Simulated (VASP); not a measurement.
Crystal: TaSe2.

```
CELL_PARAMETERS angstrom
3.50985 0.00000 0.00000
-1.75492 3.03962 0.00000
0.00000 0.00000 6.59960
ATOMIC_POSITIONS crystal
Ta 0.00000 0.00000 0.00000
Se 0.33333 0.66667 0.24661
Se 0.66667 0.33333 0.75339
```

The cell is a database's computed one.

```yaml
Program: VASP 6.6.1
Task: relaxation of cell and atoms
Functional: PBE
Potentials_or_basis: VASP PAW PBE potentials, release 54 (Ta_pv, Se)
Cutoff: 600 eV
k_mesh: 9 × 9 × 4
Occupations: fermi-dirac, width 0.05 eV
Spin: no spin polarisation
```

At the start: pressure 1.4 GPa; volume 23.47 Å³/atom.

**Question.** How do energy, volume and symmetry change on relaxing?

**Answer.** Over 23 steps the energy falls by 4.2 meV/atom and the volume is 24.18 Å³/atom (+3.0 %); space group P-3m1 (No. 164, to 0.05 Å).

The path:
```
step  energy change (eV)  largest force (eV/Å)  pressure (GPa)  volume (Å³)
   1              0.0000                0.3320            1.45        70.41
   2              0.0064                0.4095           -2.65        72.59
   3             -0.0083                0.0045           -0.38        71.33
   4             -0.0108                0.0160           -0.13        71.02
   5             -0.0112                0.0287            0.04        70.80
   6             -0.0112                0.0278            0.03        70.81
   7             -0.0112                0.0271            0.01        70.83
   8             -0.0113                0.0169            0.06        70.85
   9             -0.0114                0.0132            0.22        70.91
  10             -0.0114                0.0262            0.28        70.94
  11             -0.0114                0.0260            0.30        70.95
  12             -0.0115                0.0257            0.27        70.98
  13             -0.0116                0.0251            0.26        71.04
  14             -0.0117                0.0240            0.24        71.16
  15             -0.0119                0.0213            0.19        71.39
  16             -0.0123                0.0170            0.08        71.86
  17             -0.0124                0.0095           -0.10        72.81
  18             -0.0124                0.0119           -0.07        72.57
  19             -0.0124                0.0156            0.01        72.21
  20             -0.0124                0.0140            0.00        72.39
  21             -0.0124                0.0130           -0.03        72.49
  22             -0.0124                0.0126           -0.04        72.52
  23             -0.0125                0.0077           -0.04        72.54
```

Final structure:
```xyz
3
Lattice="3.4992 0.0000 0.0000 -1.7496 3.0304 0.0000 0.0000 0.0000 6.8408" Properties=species:S:1:pos:R:3 pbc="T T T"
Ta    0.0000    0.0000    0.0000
Se    0.0000    2.0202    1.6577
Se    1.7496    1.0101    5.1831
```

Caveat: this functional lacks dispersion, which binds the layers, so the pressure and a relaxed spacing across them are unreliable.

Timing: the PBE cell relaxation behind this (3 atoms in its input) took 5.5 min of wall time on one MPI rank of AMD EPYC 9R45 (Zen 5). The command was `mpirun -np 1 vasp_std > vasp.out`. The host was shared, so the time is rough.
